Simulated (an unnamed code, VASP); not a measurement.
**One calculation of AlPt, two programs**

```
Al Pt
1.0
     3.06138    0.00000    0.00000
     0.00000    3.06138    0.00000
     0.00000    0.00000    3.06138
Al Pt
1 1
Direct
  0.50000 0.50000 0.50000
  0.00000 0.00000 0.00000
```

Alike in both runs: functional PBEsol; k mesh 6 × 6 × 6; occupations gaussian, width 0.1 eV; no spin polarisation.

The unnamed code relaxed the structure, and its values are those at the end. VASP's run is a single point on that final structure, the one shown.

```csv
,VASP,unnamed code
version,VASP 6.6.1,unnamed code
potentials or method,"VASP PAW PBE potentials, release 64 (Al, Pt)","scalar-relativistic, plane waves, PAW"
plane-wave cutoff (eV),520,420
valence electrons in the cell,13,21
```

```csv
,VASP,unnamed code,unnamed code less VASP
gap on the k mesh at the Fermi level (eV),none,none,-
pressure (GPa),0.1,0.1,+0.05
```

A gap of «none» marks a metal or a gap that the smearing closes. The two sets of potentials don't hold the same shells in valence.

Caveats: the PAW data sets were made with another functional, which shifts forces and pressure a little (VASP). Spin-orbit coupling is left out, which matters for the levels of Pt.

Run times:

|  | unnamed code | VASP |
| --- | --- | --- |
| wall time | 2.1 s | not given |
| run on | 1 thread | 1 core |
| processor | Intel Xeon 6975P-C (Granite Rapids) | Intel Xeon 6975P-C (Granite Rapids) |
| launch command | `dft run input.yaml --threads 1 --pin off --max-ram 2560MiB --backend cpu --events-out ev --progress --plain --runs-dir out` | `mpirun -np 1 vasp_std > vasp.out` |

Each time is that of a single run on a host shared with other jobs, which can slow it. The unnamed code's time covers its whole relaxation, of 5 steps. The unnamed code was a development build.
